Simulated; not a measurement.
SrFe2As2: the effect of pseudo set

The system is SrFe2As2.

```
CELL_PARAMETERS angstrom
-1.96215 1.96215 6.18220
1.96215 -1.96215 6.18220
1.96215 1.96215 -6.18220
ATOMIC_POSITIONS crystal
Sr 0.00000 0.00000 0.00000
As 0.64000 0.64000 0.00000
As 0.36000 0.36000 0.00000
Fe 0.75000 0.25000 0.50000
Fe 0.25000 0.75000 0.50000
```

Alike in all runs:

| Item | Value |
| --- | --- |
| Program | unnamed code |
| Task | single point |
| Functional | PBEsol |
| k mesh | 10 × 10 × 10 |
| Occupations | fermi-dirac, width 0.05 eV |
| Spin | collinear spin, ferromagnetic start |
| Starting moments | [0.0, 0.0, 0.0, 3.0, 3.0] μB |

| pseudo set | cutoff | pressure (GPa) | moment (μB) | largest force (eV/Å) |
| --- | --- | --- | --- | --- |
| built-in PAW | 420 eV (not typed: the program's choice for these potentials) | -5.8 | 0.00 | 0.93 |
| JTH PAW | 1350 eV (not typed: the program's choice for these potentials) | ? | ? | ? |
| built-in PAW earlier set | 844 eV (not typed: the program's choice for these potentials) | -5.8 | 0.00 | 0.93 |

Question: What does the run with pseudo set JTH PAW give?

Answer: Pressure -9.3 GPa; moment 1.23 μB; largest force 1.29 eV/Å.

Caveats: the PAW data sets come from PBE, with cores solved anew for the run's functional, which leaves a small shift of forces and pressure (some runs); the starting moments weren't kept (some runs); only a ferromagnetic start was run, and an antiferromagnetic order may lie lower in energy (some runs); forces of over 1 eV/Å show positions far from the minimum, so gaps and moduli don't describe the material at rest (some runs).

Timing: 3 timed runs behind this (PBEsol single point; inputs of 5 atoms) took 3.1 to 9.7 min of wall time each, on 2 threads of Intel Xeon Platinum 8488C (Sapphire Rapids). Launch command: `dft run input.yaml --threads 2 --pin off --max-ram 5632MiB --backend cpu --events-out ev --progress --plain --runs-dir out`. The hosts were shared, so the times are rough. The program was a development build.
